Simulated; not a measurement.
A crystal relaxed with r2SCAN has space group I4/mcm (No. 140) and a = 6.113 Å, c = 7.817 Å.

| atom | site | x | y | z |
| --- | --- | --- | --- | --- |
| Cs | 4a | 0.0000 | 0.0000 | 0.7500 |
| Xx | 4d | 0.0000 | 0.5000 | 0.0000 |
| F | 8h | 0.3683 | 0.8683 | 0.5000 |

With r2SCAN the gap is 7.33 eV and direct, at Γ. With HSE06 the gap is 8.62 eV and direct, at Γ. Meshes: r2SCAN 6×6×6, HSE06 4×4×4. r2SCAN's ε∞ is 2.1 along all three axes, to this precision.

Problem. Which element is Xx?
A. Cl
B. Br
C. Li
D. H

Solution. D. Xx is H: CsHF2 (I4/mcm) from a database structure. Cs is surrounded by 8 F at 3.09 Å; H is surrounded by 2 F at 1.14 Å; F is surrounded by 1 H at 1.14 Å and 4 Cs at 3.09 Å.

Calculated for a static, non-magnetic cell.

Spin-orbit coupling is left out.

The meshes of the hybrids are coarse, so their gaps aren't converged to the digits shown.

Time and hardware: 7 timed runs behind this (inputs of 8 atoms) took 4.1 s to 1.7 min of wall time each (median 17 s), on 4 threads of Arm Neoverse V2. The hosts were shared, so the times are rough. The program was a development build.
